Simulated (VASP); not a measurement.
Runs of VASP 6.6.1 on TiNCl. The structure is orthorhombic, space group Pmmn (No. 59). Conventional cell: a = 3.258 Å, b = 3.937 Å, c = 7.803 Å, α = 90.00°, β = 90.00°, γ = 90.00°. Ti (site symmetry mm2) has 4 N at 2.01 Å as nearest neighbours. Cl (site symmetry mm2) is surrounded by 2 Ti at 2.42 Å. Around N (site symmetry mm2) lie 4 Ti at 2.01 Å. 

```tsv
task	level	smearing	gap on the mesh (eV)	pressure (GPa)	largest force (eV/Å)
band structure	rSCAN	fermi-dirac 0.05 eV	0.90	0.6	0.45
band structure	TPSS	fermi-dirac 0.05 eV	(a)	(b)	0.36
single point	PBE	gaussian 0.012 eV	0.60	2.5	0.47
band structure	SCAN	fermi-dirac 0.05 eV	0.92	0.3	0.51
band structure	r2SCAN	fermi-dirac 0.05 eV	0.92	0.9	0.45
```

Alike in all rows: potentials or basis VASP PAW PBE potentials, release 64 (Ti_sv, Cl, N); no spin polarisation; cell as given; k mesh 8 × 7 × 4; cutoff (eV) 520.

**Question.** Fill in the values left out.

**Answer.** (a) 0.68; (b) 2.7.

Caveats: the PAW data sets were made with another functional, which shifts forces and pressure a little (some runs); an odd mesh through Γ misses points on the zone boundary, where band edges often lie (some runs).

Wall time of the runs with 6 atoms in the input: PBE single point, 4.1 min; TPSS band structure, 9.7 min; r2SCAN band structure, 12 min; SCAN band structure, 12 min; rSCAN band structure, 13 min. They ran on one MPI rank of Intel Xeon 6975P-C (Granite Rapids). The times give a sense of scale, and aren't a controlled comparison. The hosts were shared, so the times are rough.
